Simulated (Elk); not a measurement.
The system is GaAs.

```
As Ga
1.0
     3.99359    0.00000    0.00000
    -1.99680    3.45855    0.00000
     0.00000    0.00000    6.58611
As Ga
2 2
Direct
  0.66667 0.33333 0.87402
  0.33333 0.66667 0.37402
  0.66667 0.33333 0.49998
  0.33333 0.66667 0.99998
```

Measurements of this composition are mostly on another form, of space group No. 216.

Base run:

```yaml
Program: Elk 11.2.3 (patched build)
Functional: TB-mBJ
Potentials_or_basis: APW+lo
rgkmax: 8
k_mesh: 8 × 8 × 4
Occupations: fermi-dirac, width 0.05 eV
Spin: no spin polarisation
```

Its results: band gap on the k mesh 1.54 eV, direct.

**Question.** The run is repeated on the same cell with these changes: functional from TB-mBJ to LDA. What comes out?

**Answer.** Band gap on the k mesh 0.24 eV, direct.

Caveats: some core charge leaks from the spheres; this is a model potential without an energy functional, so only levels have meaning (some runs).

Wall times with 4 atoms in the input: LDA band structure, 95 s; TB-mBJ band structure, 8.4 min. They ran on 4 threads of Intel Xeon Platinum 8259CL (Skylake/Cascade Lake). The times give a sense of scale, and aren't a controlled comparison. The hosts were shared, so the times are rough.
